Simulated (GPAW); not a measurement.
Set up this calculation in GPAW 26.7.0, as an ASE script.

```
Task                : relaxation of cell and atoms
Functional          : PBE
Dispersion          : D4
Potentials or basis : GPAW PAW data sets (gpaw-data 1.2.1)
Cutoff              : 800 eV
Basis               : pw
k mesh              : 13 × 13 × 13
Occupations         : fermi-dirac, width 0.05 eV
Spin                : no spin polarisation
Maxiter             : 150
Optimizer           : FIRE
Fmax                : 0.02 eV/Å
Max steps           : 40
Convergence         : density=1e-05 forces=0.0001
```

The structure of BN lies in POSCAR:

```
BN
1.0
    0.0000000000      1.8130010000      1.8130010000
    1.8130010000      0.0000000000      1.8130010000
    1.8130010000      1.8130010000      0.0000000000
N B
1 1
Direct
    0.2500000000      0.2500000000      0.2500000000
    0.0000000000      0.0000000000      0.0000000000
```

The cell is a database's computed one.

One way to write it, as run:

run.py

```python
from ase.calculators.mixing import SumCalculator
from ase.filters import FrechetCellFilter
from ase.io import read, write
from ase.optimize import FIRE
from dftd4.ase import DFTD4
from gpaw import GPAW, PW

atoms = read('POSCAR')

calc = GPAW(mode=PW(800),
            xc='PBE',
            kpts={'size': (13, 13, 13), 'gamma': True},
            occupations={'name': 'fermi-dirac', 'width': 0.05},
            nbands=11,
            convergence={'density': 1e-05, 'forces': 0.0001},
            maxiter=150,
            txt='gpaw.txt')
atoms.calc = SumCalculator([calc, DFTD4(method='pbe')])
opt = FIRE(FrechetCellFilter(atoms), trajectory='relax.traj', logfile='-')
done = opt.run(fmax=0.02, steps=40)
calc.write('gs.gpw')
write('result.traj', atoms)
print('Converged:', done)
print('Cell:', atoms.cell.cellpar().round(4))
print('Volume:', round(atoms.get_volume(), 4))
print(atoms.get_scaled_positions().round(5))
```

Potentials or basis: GPAW PAW data sets (gpaw-data 1.2.1), pw.

Command:

```console
$ OMP_NUM_THREADS=1 python run.py
```

It gave:

```yaml
Relaxed_volume: 5.84 Å³/atom
Relaxed_cell: a = 2.547 Å, b = 2.547 Å, c = 2.547 Å, α = 60.00°, β = 60.00°, γ = 60.00°
Space_group_after_relaxing_to_0.05_Å: F-43m (No. 216)
Energy_gained_by_relaxing: 1.6 meV/atom
Ionic_steps: 4
Pressure_after_relaxing: 0.4 GPa
Band_gap_on_the_k_mesh: 4.56 eV, indirect (least direct gap 8.88 eV)
Dispersion_energy_per_atom: -0.241 eV
```

Caveat: the real-space grid changes only in steps as the cell moves; an odd mesh through Γ misses points on the zone boundary, where band edges often lie.

Run time: 110 s on 1 thread of Arm Neoverse V2, on a shared host, peak memory 0.23 GiB.
